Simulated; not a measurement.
## Ba3MgNb2O9 — ¹³⁷Ba NMR of the central transition

Cell: a computed structure from the Materials Project (it need not be an observed phase), its atoms then relaxed with PBE in this cell.

Space group P-3m1 (No. 164); a = 5.8624, c = 7.1945 Å, γ = 120.00°.

| site | Wyckoff | site symmetry | x | y | z |
| --- | --- | --- | --- | --- | --- |
| Ba1 | 1a | -3m. | 0.0000 | 0.0000 | 0.0000 |
| Ba2 | 2d | 3m. | 0.3333 | 0.6667 | 0.6693 |
| Mg | 1b | -3m. | 0.0000 | 0.0000 | 0.5000 |
| Nb | 2d | 3m. | 0.3333 | 0.6667 | 0.1789 |
| O7 | 6i | .m. | 0.8274 | 0.1726 | 0.6756 |
| O13 | 3e | .2/m. | 0.5000 | 0.0000 | 0.0000 |

One atom of each set is listed.

The numbers come from a DFT calculation (PBE, plane waves and PAW, scalar-relativistic, 420 eV cutoff, Γ-centred 5×5×4 k-points, Fermi–Dirac smearing 0.02 eV).

¹³⁷Ba has I = 3/2 and Q = 236.0 mb (Pyykkö 2018); at 35.2 T its Larmor frequency is ν₀ = 167.7 MHz (from the bare nuclear moment; shielding lowers the observed one by a per cent or two). Only the quadrupole interaction is simulated: positions count from each site's isotropic chemical shift, and J coupling is left out, as are shift anisotropy and dipolar coupling, which fast spinning averages.

The Ba sites: Ba1 (1 atom; 12 O at 2.92–2.93 Å); Ba2 (2 atoms; 12 O at 2.92–2.97 Å).

Fitted components of the simulated spectrum:

```
component  |C_Q| (MHz)     η
        A        0.286  0.00
        B         3.02  0.00
```

Q: Which site most likely gives which component?

A: By the calculation, A is Ba2, B is Ba1. An axis of threefold or higher order runs through Ba2 and Ba1, so V_zz lies along it and η is zero. Like point charges on the first shell alone (each adding as 1/d³) would give the same order.

Without spin–orbit coupling (the program notes it for Ba) the gradients can shift by some per cent, and by up to a factor of two, as the program warns.

Time and hardware: the run behind this (15 atoms in its input) took 86 s of wall time on one thread of Arm Neoverse V2. Command: `dft run input.yaml --threads 1 --pin off --max-ram 2560MiB --backend cpu --events-out ev --progress --plain --runs-dir out`. The host was shared, and the program was a development build.
